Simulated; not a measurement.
# CoH (Fm-3m): further runs

The runs below take CoH through single point, with PBE, LDA.

All numbers are computed with an electronic-structure code; they aren't measurements. Logs are shortened: lines on timing, memory, paths and dates and some standing lists are left out, and cuts for length are marked.

## 1. The crystal as given

It takes space group Fm-3m (No. 225, cubic). The conventional cell has a = 3.686 Å, b = 3.686 Å, c = 3.686 Å, α = 90.00°, β = 90.00°, γ = 90.00°. Around Co (site symmetry m-3m) lie 6 H at 1.84 Å. H (site symmetry m-3m) has 6 Co at 1.84 Å as nearest neighbours.

The cell comes from a database or a generator and needn't be the stable form of this composition.

## 2. Single point, PBE, collinear spin, ferromagnetic start

Input file input.yaml:

```yaml
crystal:
  lattice:
    - [0.0, 1.84296171, 1.84296171]
    - [1.84296171, 0.0, 1.84296171]
    - [1.84296171, 1.84296171, 0.0]
  atoms:
    - { symbol: Co, position: [0.0, 0.0, 0.0], spin: 2.0 }
    - { symbol: H, position: [0.5, 0.5, 0.5] }
kpoints:
  mp_grid: { grid: [12, 12, 12] }
scf:
  occupations: { method: gaussian, width: 0.05 }
hamiltonian:
  xc: pbe
  pseudopotentials: { kind: all_electron, lapw: { basis_error: 0.001 } }
magnetization:
  spin_polarized: true
output:
  forces: true
  stress: true
  eigenvalues: true
```

Potentials or basis: all-electron LAPW, scalar-relativistic.

Run with:

```console
> dft run input.yaml --threads 2 --pin off --max-ram 6144MiB --backend cpu --events-out ev --progress --plain --runs-dir out
```

What it wrote:

```text
Warning: RAYON_NUM_THREADS=2 ignored (pool sized by the plan → 2); use --threads N
LAPW: plane waves up to 9.188 Å⁻¹, error target 1.0e-3 eV per atom; small_component_spin mean_spin; H in spheres of 0.621 Å, 1 of its electrons in bands, Dirac shells []; Co in spheres of 1.222 Å, 17 of its electrons in bands, Dirac shells [] (how accurate: hamiltonian.pseudopotentials.lapw.basis_error, Limitations)
Engine: dft, aarch64-unknown-linux-gnu
Pseudopotentials: kind: all_electron
Pseudopotential: Co, LAPW, valence charge 17, lapw/all_electron/scalar/gaussian/Co, Koelling and Harmon's equation, gaussian nucleus
Pseudopotential: H, LAPW, valence charge 1, lapw/all_electron/scalar/gaussian/H, Koelling and Harmon's equation, gaussian nucleus
Functional definition: PBE
  parameter kappa = 0.804
  parameter beta = 0.06672455060314922
  exchange = pbe_x(kappa = kappa, mu = beta*pi^2/3)
  correlation = pbe_c(beta = beta)
Crystal: 2 atoms, lattice volume = 12.519 Å³
Basis set: ecut = 321.6364766862137 eV, 169 PW (Γ), exchange–correlation at level 2
Bands: 14, of which v1, the nominal top of the filled ones, is band 9 counted from 1 (8 counted from 0)
Symmetry: 48 space group operations
Space group: Fm-3m (ITA 225), of the structure as read, at distance tolerance 2.3e-5 Å
Magnetic group: BNS 225.116 (UNI 1618), of the structure as read, at distance tolerance 2.3e-5 Å
k-points: 72 of 1728
Non-local potential: Co, projectors of the file, none
Non-local potential: H, projectors of the file, none
Initial density: superposition of atomic densities (chi_scale 0.1, normalization cell)
Starting moments: Σ|m| = 2 μB on 1 of 2 sites
Initial wavefunctions: plane waves of lowest kinetic energy (no species holds an atomic orbital)
Functional: x = pbe(κ = 0.804, μ = 0.2195149727645171), c = pbe(β = 0.06672455060314922)
iter 1 solved again at ethr=3.01e-4 eV; its pass at ethr=1.00e-1 eV (dr2=5.42e-2 eV) is discarded
SCF iter   1: F=—  HF=-37933.393659 eV  |F-HF|=—  |Δ(HF+E_count)|=         —  Δρ=3.60e-2 (↑3.60e-2 ↓3.19e-2)  dr2=5.42e-2  dr2_m=1.18e-1  M=1.264 μB ∫|m|=1.356 μB  β_m=0.30  ethr=3.01e-4  ⟨swp⟩=2.9  Hψ=14810  notcnv=0
Mixer restart at iter 1: flushing history
preconditioner: auto → none  [metal: Δε(μ)=0.004 eV  Ē_g=13.787 eV  σ=0.050 eV  W_gap=0.05  n_scr=0 (ndim 8)  ℏωp=33.2 eV  f_vac=0.000  D(μ)=1.25/eV (n_scr^D=14)]
SCF iter   2: F=—  HF=-37933.392094 eV  |F-HF|=—  |Δ(HF+E_count)|=   1.57e-3  Δρ=2.64e-2 (↑2.64e-2 ↓2.44e-2)  dr2=1.73e-2  dr2_m=6.94e-2  M=1.218 μB ∫|m|=1.322 μB  β_m=0.65  ethr=3.01e-4  ⟨swp⟩=2.0  Hψ=5806  notcnv=0
SCF iter   3: F=—  HF=-37933.420364 eV  |F-HF|=—  |Δ(HF+E_count)|=   2.83e-2  Δρ=6.66e-3 (↑3.83e-3 ↓6.66e-3)  dr2=4.49e-3  dr2_m=1.63e-3  M=1.159 μB ∫|m|=1.296 μB  β_m=0.49  ethr=9.64e-5  ⟨swp⟩=3.0  Hψ=6199  notcnv=0
SCF iter   4: F=—  HF=-37933.389779 eV  |F-HF|=—  |Δ(HF+E_count)|=   3.06e-2  Δρ=2.46e-3 (↑2.46e-3 ↓2.34e-3)  dr2=5.69e-4  dr2_m=5.01e-4  M=1.160 μB ∫|m|=1.296 μB  β_m=0.49  ethr=2.49e-5  ⟨swp⟩=3.0  Hψ=6048  notcnv=0
iter 5 solved again at ethr=1.52e-8 eV; its pass at ethr=3.16e-6 eV (dr2=2.74e-6 eV) is discarded
SCF iter   5: F=—  HF=-37933.389562 eV  |F-HF|=—  |Δ(HF+E_count)|=         —  Δρ=5.40e-4 (↑4.42e-4 ↓5.40e-4)  dr2=2.71e-6  dr2_m=2.67e-5  M=1.163 μB ∫|m|=1.298 μB  β_m=0.74  ethr=1.52e-8  ⟨swp⟩=2.4  Hψ=9324  notcnv=0
the basis was enlarged: its passes take 852.5 KiB over the memory plan, 2 of 2 planned eigensolver slots
SCF iter   6: F=—  HF=-37933.389787 eV  |F-HF|=—  |Δ(HF+E_count)|=   2.25e-4  Δρ=2.78e-4 (↑2.62e-4 ↓2.78e-4)  dr2=4.93e-7  dr2_m=8.19e-6  M=1.163 μB ∫|m|=1.300 μB  β_m=0.82  ethr=1.51e-8  ⟨swp⟩=3.3  Hψ=5987  notcnv=0
SCF iter   7: F=—  HF=-37933.389783 eV  |F-HF|=—  |Δ(HF+E_count)|=   3.85e-6  Δρ=1.17e-4 (↑1.11e-4 ↓1.17e-4)  dr2=3.26e-7  dr2_m=1.38e-6  M=1.163 μB ∫|m|=1.301 μB  β_m=0.88  ethr=2.74e-9  ⟨swp⟩=3.0  Hψ=5529  notcnv=0
SCF iter   8: F=—  HF=-37933.389783 eV  |F-HF|=—  |Δ(HF+E_count)|=   4.88e-7  Δρ=2.73e-5 (↑2.43e-5 ↓2.73e-5)  dr2=5.38e-9  dr2_m=7.43e-8  M=1.163 μB ∫|m|=1.301 μB  β_m=0.94  ethr=1.81e-9  ⟨swp⟩=2.5  Hψ=5290  notcnv=0
SCF iter   9: F=—  HF=-37933.389783 eV  |F-HF|=—  |Δ(HF+E_count)|=   4.34e-8  Δρ=3.75e-6 (↑3.70e-6 ↓3.75e-6)  dr2=1.26e-10  dr2_m=1.56e-9  M=1.163 μB ∫|m|=1.301 μB  β_m=0.95  ethr=2.99e-11  ⟨swp⟩=2.5  Hψ=5492  notcnv=0
SCF iter  10: F=-37933.389783 eV  HF=-37933.389783 eV  |F-HF|=4.37e-11  |Δ(HF+E_count)|=   3.91e-9  Δρ=3.09e-7 (↑3.09e-7 ↓2.77e-7)  dr2=1.03e-12  dr2_m=9.46e-12  M=1.163 μB ∫|m|=1.301 μB  ethr=1.00e-12  ⟨swp⟩=2.5  Hψ=5504  notcnv=0
SCF 1 converged in 10 iterations: F = -37933.389783 eV  dr2 = 1.03e-12
SCF converged after 10 iterations
Magnetization: 1.1633 μB (9.5817 up, 8.4183 down)
Absolute magnetization: 1.3013 μB (∫|ρ↑−ρ↓|)
Spin contamination: 0.0153 ħ² per cell (⟨S²⟩ above its minimum at these occupations)
Per-site moments (μB) at R_I (Å): [(1.2210852970062582, 1.2220996337684817), (-0.010891554236108436, 0.6208620487692487)]
Free energy (F): -37933.389783 eV
Harris-Foulkes:  -37933.389783 eV  (|F-HF|=4.37e-11)
Internal energy: -37933.388573 eV  (E = F + TS)
E sigma→0 (E₀):  -37933.389178 eV
Entropy (-TS):   -0.001210 eV (-0.605 meV/atom)
Fermi energy:    18.151465 eV
--- Per-component energies (eV) ---
  E_band       = -247.134097
  E_kinetic    = 38497.066861
  E_xc         = -1635.668840
  E_electrostatic = -74794.786594  (all electrons and nuclei)
  E_smearing   = -0.001210  (= −TS)
  E_closure    = 0.000000  (closes the sum)
  E_atoms      = -37921.777509  (free atoms, spherical and without spin; not in F)
  Σ components = -37933.389783   (vs F -37933.389783, Δ=0.00e0)
  Basis errors (estimates in eV, not in F): energy 3.1e-4 per atom: plane waves 2.7e-4 (1.5e-4 summed), levels above the bands 0.0e0, relativity 1.4e-8, radial functions 4.6e-5, core shells 2.4e-9; eigenvalues (radial functions only) 7.0e-6; not estimated: angular momenta, meshes, grids; target (lapw.basis_error) 1.0e-3; muffin-tin radii H 0.621 Å, Co 1.222 Å
--- Forces (eV/Å), atoms counted from 1 ---
  atom   1  Co    -0.00000000     0.00000000     0.00000000
  atom   2  H      0.00000000    -0.00000000    -0.00000000
  max |Σ_I F_I| component: 1.81e-31 eV/Å
--- Stress (GPa, compression-positive) ---
        2.568761      -0.000000       0.000000
       -0.000000       2.568761       0.000000
        0.000000       0.000000       2.568761
  P = ⅓ Tr σ = 2.5688 GPa (25.688 kbar)
--- Band table (eV; the first three rows and the last of 144) ---
  k-point 0 ↑: bands = ["-77.6919", "-40.8719", "-40.8719", "-40.8719", "5.5633", "15.4513", "15.4513", "15.4513", "16.5550", "16.5550", "32.8591", "38.5965", "39.1456", "39.1456"]
  k-point 1 ↑: bands = ["-77.6898", "-40.8860", "-40.8738", "-40.8738", "5.7948", "15.3727", "15.5073", "15.5073", "16.5209", "16.5209", "31.6768", "37.5354", "39.0120", "39.0120"]
  k-point 2 ↑: bands = ["-77.6843", "-40.9243", "-40.8791", "-40.8791", "6.4742", "15.1468", "15.6138", "15.6138", "16.4835", "16.4835", "29.2213", "35.5053", "38.7534", "38.7534"]
  k-point 71 ↓: bands = ["-76.1612", "-39.5621", "-39.5621", "-39.5021", "10.9612", "15.6062", "15.6062", "17.3233", "18.9201", "22.1268", "24.0333", "24.0333", "26.6591", "41.2808"]
```

It took 7.1 s on 2 threads of Arm Neoverse V2, shared host; peak memory 0.37 GiB.

What came out:

* Free energy: -37933.3898 eV
* Pressure: 2.6 GPa
* Band gap on the k mesh: none (metal or under the smearing width)
* Net moment: 1.16 μB per cell
* Absolute moment: 1.30 μB per cell
* Site moments: Co +1.22; H -0.01 μB

## 3. Single point, LDA, collinear spin, ferromagnetic start

input.yaml, as its differences from that of step 2:

```diff
@@ -11,5 +11,5 @@
 scf:
-  occupations: { method: gaussian, width: 0.05 }
+  occupations: { method: gaussian, width: 0.02 }
 hamiltonian:
-  xc: pbe
+  xc: lda
   pseudopotentials: { kind: all_electron, lapw: { basis_error: 0.001 } }
```

Potentials or basis: all-electron LAPW, scalar-relativistic.

Run with:

```console
> dft run input.yaml --threads 2 --pin off --max-ram 6144MiB --backend cpu --events-out ev --progress --plain --runs-dir out
```

What it wrote:

```text
Warning: RAYON_NUM_THREADS=2 ignored (pool sized by the plan → 2); use --threads N
LAPW: plane waves up to 9.155 Å⁻¹, error target 1.0e-3 eV per atom; small_component_spin mean_spin; H in spheres of 0.617 Å, 1 of its electrons in bands, Dirac shells []; Co in spheres of 1.226 Å, 17 of its electrons in bands, Dirac shells [] (how accurate: hamiltonian.pseudopotentials.lapw.basis_error, Limitations)
Engine: dft, aarch64-unknown-linux-gnu
Pseudopotentials: kind: all_electron
Pseudopotential: Co, LAPW, valence charge 17, lapw/all_electron/scalar/gaussian/Co, Koelling and Harmon's equation, gaussian nucleus
Pseudopotential: H, LAPW, valence charge 1, lapw/all_electron/scalar/gaussian/H, Koelling and Harmon's equation, gaussian nucleus
Functional definition: SPW92
  exchange = slater_x
  correlation = pw_c
Crystal: 2 atoms, lattice volume = 12.519 Å³
Basis set: ecut = 319.3537884079133 eV, 169 PW (Γ), exchange–correlation at level 2
Bands: 14, of which v1, the nominal top of the filled ones, is band 9 counted from 1 (8 counted from 0)
Symmetry: 48 space group operations
Space group: Fm-3m (ITA 225), of the structure as read, at distance tolerance 2.3e-5 Å
Magnetic group: BNS 225.116 (UNI 1618), of the structure as read, at distance tolerance 2.3e-5 Å
k-points: 72 of 1728
Non-local potential: Co, projectors of the file, none
Non-local potential: H, projectors of the file, none
Initial density: superposition of atomic densities (chi_scale 0.1, normalization cell)
Starting moments: Σ|m| = 2 μB on 1 of 2 sites
Initial wavefunctions: plane waves of lowest kinetic energy (no species holds an atomic orbital)
[... 16 lines left out ...]
SCF converged after 9 iterations
Magnetization: 1.1325 μB (9.5663 up, 8.4337 down)
Absolute magnetization: 1.2312 μB (∫|ρ↑−ρ↓|)
Spin contamination: 0.0097 ħ² per cell (⟨S²⟩ above its minimum at these occupations)
Per-site moments (μB) at R_I (Å): [(1.175637515833989, 1.2260565969794492), (-0.01037486615330685, 0.616905085558281)]
Free energy (F): -37870.067146 eV
Harris-Foulkes:  -37870.067146 eV  (|F-HF|=6.62e-10)
Internal energy: -37870.066946 eV  (E = F + TS)
E sigma→0 (E₀):  -37870.067046 eV
Entropy (-TS):   -0.000200 eV (-0.100 meV/atom)
Fermi energy:    17.710594 eV
--- Per-component energies (eV) ---
  E_band       = -249.747229
  E_kinetic    = 38412.320690
  E_xc         = -1570.798357
  E_electrostatic = -74711.589279  (all electrons and nuclei)
  E_smearing   = -0.000200  (= −TS)
  E_closure    = 0.000000  (closes the sum)
  E_atoms      = -37856.971658  (free atoms, spherical and without spin; not in F)
  Σ components = -37870.067146   (vs F -37870.067146, Δ=0.00e0)
  Basis errors (estimates in eV, not in F): energy 3.0e-4 per atom: plane waves 2.6e-4 (1.5e-4 summed), levels above the bands 0.0e0, relativity 2.1e-9, radial functions 3.4e-5, core shells 1.4e-9; eigenvalues (radial functions only) 7.2e-6; not estimated: angular momenta, meshes, grids; target (lapw.basis_error) 1.0e-3; muffin-tin radii H 0.617 Å, Co 1.226 Å
--- Forces (eV/Å), atoms counted from 1 ---
  atom   1  Co    -0.00000000     0.00000000    -0.00000000
  atom   2  H      0.00000000     0.00000000     0.00000000
  max |Σ_I F_I| component: 1.48e-31 eV/Å
--- Stress (GPa, compression-positive) ---
      -13.620090       0.000000       0.000000
        0.000000     -13.620090       0.000000
        0.000000       0.000000     -13.620090
  P = ⅓ Tr σ = -13.6201 GPa (-136.201 kbar)
--- Band table (eV; the first three rows and the last of 144) ---
  k-point 0 ↑: bands = ["-77.2092", "-40.7960", "-40.7960", "-40.7960", "5.2288", "15.1395", "15.1395", "15.1395", "16.1717", "16.1717", "32.7618", "38.2089", "38.7207", "38.7207"]
  k-point 1 ↑: bands = ["-77.2071", "-40.8105", "-40.7980", "-40.7980", "5.4617", "15.0593", "15.1961", "15.1961", "16.1377", "16.1377", "31.5220", "37.1623", "38.5899", "38.5899"]
  k-point 2 ↑: bands = ["-77.2012", "-40.8503", "-40.8034", "-40.8034", "6.1451", "14.8291", "15.2974", "15.2974", "16.1073", "16.1073", "28.9939", "35.1712", "38.3347", "38.3347"]
  k-point 71 ↓: bands = ["-75.7921", "-39.6127", "-39.6127", "-39.5510", "10.7198", "15.1787", "15.1787", "16.9315", "18.4284", "21.8796", "23.6883", "23.6883", "26.2131", "40.8908"]
```

Wall time 6.4 s (2 threads of Arm Neoverse V2, shared host); peak memory 0.36 GiB.

Results:

```yaml
Free_energy: -37870.0671 eV
Pressure: -13.6 GPa
Band_gap_on_the_k_mesh: none (metal or under the smearing width)
Net_moment: 1.13 μB per cell
Absolute_moment: 1.23 μB per cell
Site_moments: Co +1.18; H -0.01 μB
```

Levels at points of the mesh, in eV from the Fermi level:
Spin up:
```
             k point  band 6  band 7  band 8  band 9  band 10  band 11  band 12  band 13  band 14
  (0.00, 0.00, 0.00)   -2.57   -2.57   -2.57   -1.54    -1.54    15.05    20.50    21.01    21.01
 (0.00, 0.00, -0.50)   -5.41   -2.78   -2.78   -0.79    -0.79     3.98    12.60    20.76    20.76
(0.00, -0.50, -0.50)   -4.34   -0.82   -0.58   -0.58     0.37     3.98    10.92    10.92    14.78
```
Spin down:
| k point | band 6 | band 7 | band 8 | band 9 | band 10 | band 11 |
| --- | --- | --- | --- | --- | --- | --- |
| (0.00, 0.00, 0.00) | -1.45 | -1.45 | -1.45 | -0.46 | -0.46 | 15.05 |
| (0.00, 0.00, -0.50) | -4.82 | -1.77 | -1.77 | 0.43 | 0.43 | 4.81 |
| (0.00, -0.50, -0.50) | -3.43 | 0.31 | 0.48 | 0.72 | 0.72 | 4.82 |
